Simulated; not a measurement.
Input and command of a calculation (plane waves; scalar-relativistic PAW potentials unless the input names others):

```yaml
crystal:
  lattice:
    - [3.4155700378, 0.0, 0.0]
    - [-1.7077850189, 2.9579704212, 0.0]
    - [0.0, 0.0, 30.9232413719]
  atoms:
    - { symbol: Sc, position: [0.3333333333, 0.6666666667, 0.4625650626] }
    - { symbol: C, position: [0.0, 0.0, 0.5] }
    - { symbol: Sc, position: [0.6666666667, 0.3333333333, 0.5374349374] }
  periodic: [true, true, false]
kpoints:
  mp_grid: { grid: [15, 15, 1], shift: [0.5, 0.5, 0.0] }
hamiltonian:
  xc: pbe
  dispersion: d3bj
scf:
  occupations: { method: fermi_dirac, width: 0.001 }
output:
  forces: true
  eigenvalues: true
  stress: true
accuracy: medium
```

```bash
dft run input.yaml --threads 1 --pin off --max-ram 3072MiB --backend cpu --events-out ev --progress --plain --runs-dir out
```

Abridged log:
```
Warning: crystal.symmetry: narrowed to the stabiliser of the k-point mesh — unitary ops 12 → 4; excluded 8 operations that carry a point of the 15×15×1 mesh (shift [0.5, 0.5, 0]) off the mesh (the run samples exactly the mesh kpoints.mp_grid names, as under crystal.symmetry.detect: false, and its converged state has the mesh's symmetry, not the crystal's; ε∞, the Born charges and the force constants of a linear response (`dielectric:` by the response, `phonons.method: dfpt`) are averaged over those of the crystal's operations that the state keeps within a tolerance, where `mesh_tensors`, `unav ...
Basis set: ecut = 420 eV, 6115 PW (Γ), exchange–correlation on 48×48×432 points (8 copies of the dense FFT grid, shifted against one another)
Bands: 17, of which v1, the nominal top of the filled ones, is band 13 counted from 1 (12 counted from 0)
Symmetry: 4 space group operations
k-points: 64 of 225
SCF iter   1: F=—  HF=-4523.271903 eV  |F-HF|=—  |Δ(HF+E_count)|=         —  Δρ=3.67e-3  dr2=1.32e-1  ethr=1.77e-3  ⟨swp⟩=10.2  Hψ=7498  notcnv=0
SCF iter   2: F=—  HF=-4523.320641 eV  |F-HF|=—  |Δ(HF+E_count)|=   4.87e-2  Δρ=4.10e-3  dr2=4.18e-1  ethr=5.08e-4  ⟨swp⟩=4.7  Hψ=3084  notcnv=0  defer=7  recentre
SCF iter   3: F=—  HF=-4523.257964 eV  |F-HF|=—  |Δ(HF+E_count)|=   6.27e-2  Δρ=1.16e-3  dr2=7.02e-3  ethr=5.08e-4  ⟨swp⟩=3.5  Hψ=2074  notcnv=0  defer=7
SCF iter   4: F=—  HF=-4523.257753 eV  |F-HF|=—  |Δ(HF+E_count)|=   2.11e-4  Δρ=6.25e-4  dr2=1.74e-3  ethr=2.70e-5  ⟨swp⟩=3.3  Hψ=2351  notcnv=0  defer=8
SCF iter   5: F=—  HF=-4523.258267 eV  |F-HF|=—  |Δ(HF+E_count)|=   5.14e-4  Δρ=3.82e-4  dr2=1.17e-3  ethr=6.68e-6  ⟨swp⟩=3.7  Hψ=2607  notcnv=0  defer=8
SCF iter   6: F=—  HF=-4523.258613 eV  |F-HF|=—  |Δ(HF+E_count)|=   3.46e-4  Δρ=2.67e-4  dr2=5.72e-4  ethr=4.50e-6  ⟨swp⟩=3.0  Hψ=1960  notcnv=0  defer=8
SCF iter   7: F=—  HF=-4523.258652 eV  |F-HF|=—  |Δ(HF+E_count)|=   3.85e-5  Δρ=1.01e-4  dr2=1.01e-4  ethr=2.20e-6  ⟨swp⟩=2.8  Hψ=1551  notcnv=0  defer=8
SCF iter   8: F=—  HF=-4523.258657 eV  |F-HF|=—  |Δ(HF+E_count)|=   5.78e-6  Δρ=6.09e-5  dr2=1.54e-5  ethr=3.90e-7  ⟨swp⟩=3.1  Hψ=1848  notcnv=0  defer=8
SCF iter   9: F=—  HF=-4523.258625 eV  |F-HF|=—  |Δ(HF+E_count)|=   3.28e-5  Δρ=1.57e-5  dr2=1.22e-6  ethr=5.94e-8  ⟨swp⟩=3.1  Hψ=1926  notcnv=0  defer=8
SCF iter  10: F=—  HF=-4523.258625 eV  |F-HF|=—  |Δ(HF+E_count)|=   6.89e-7  Δρ=6.62e-6  dr2=1.64e-7  ethr=4.68e-9  ⟨swp⟩=3.0  Hψ=1966  notcnv=0  defer=8
SCF iter  11: F=-4523.258626 eV  HF=-4523.258626 eV  |F-HF|=1.33e-7  |Δ(HF+E_count)|=   4.37e-7  Δρ=2.77e-6  dr2=2.59e-8  ethr=3.85e-10  ⟨swp⟩=7.9  Hψ=4985  notcnv=0
SCF 1 converged in 11 iterations: F = -4523.258626 eV  dr2 = 2.59e-8
SCF converged after 11 iterations
Free energy (F): -4523.258626 eV
Harris-Foulkes:  -4523.258626 eV  (|F-HF|=1.33e-7)
Internal energy: -4523.258577 eV  (E = F + TS)
E sigma→0 (E₀):  -4523.258602 eV
Entropy (-TS):   -0.000048 eV (-0.016 meV/atom)
Fermi energy:    -4.001215 eV
  E_disp       = -0.602714  (pairwise vdW)
--- Forces (eV/Å), atoms counted from 1 ---
  atom   1  Sc     0.00904527    -0.00522229    -0.02064021
  atom   2  C      0.00000000     0.00000000     0.00000000
  atom   3  Sc    -0.00904527     0.00522229     0.02064021
--- 2D stress c σ (N/m, compression-positive) ---
       -3.210171      -0.034689       0.000000
       -0.034689      -3.250226       0.000000
        0.000000       0.000000       0.000000
  P = ½ c Tr σ = -3.2302 N/m
```

Apart from outputs, empty bands and the relaxation, which only the reference makes, the input differs from a reference run on usual settings in scf.occupations.method: "gaussian" → "fermi_dirac"; scf.occupations.width: 0.1 → 0.001; kpoints.mp_grid.shift: not typed → [0.5, 0.5, 0.0]; accuracy: not typed → "medium"; basis.ecutwfc: 420 → not typed. The reference, at the same geometry, ended its own course with largest force 0.001 eV/Å, no gap on the mesh. This run converged in 11 SCF iterations with an energy at zero smearing 0.04 meV/atom below the reference's, largest force 0.023 eV/Å, no gap on the mesh. Its k mesh, for so narrow a smearing in a metal, is looser than usual, and the result moved.

Of two timed runs behind this (inputs of 3 atoms), the shorter needed 13 s of wall time and the longer 27 s, on one thread (processor not recorded). For example: PBE+D3(BJ) relaxation, 27 s. The program was a development build.
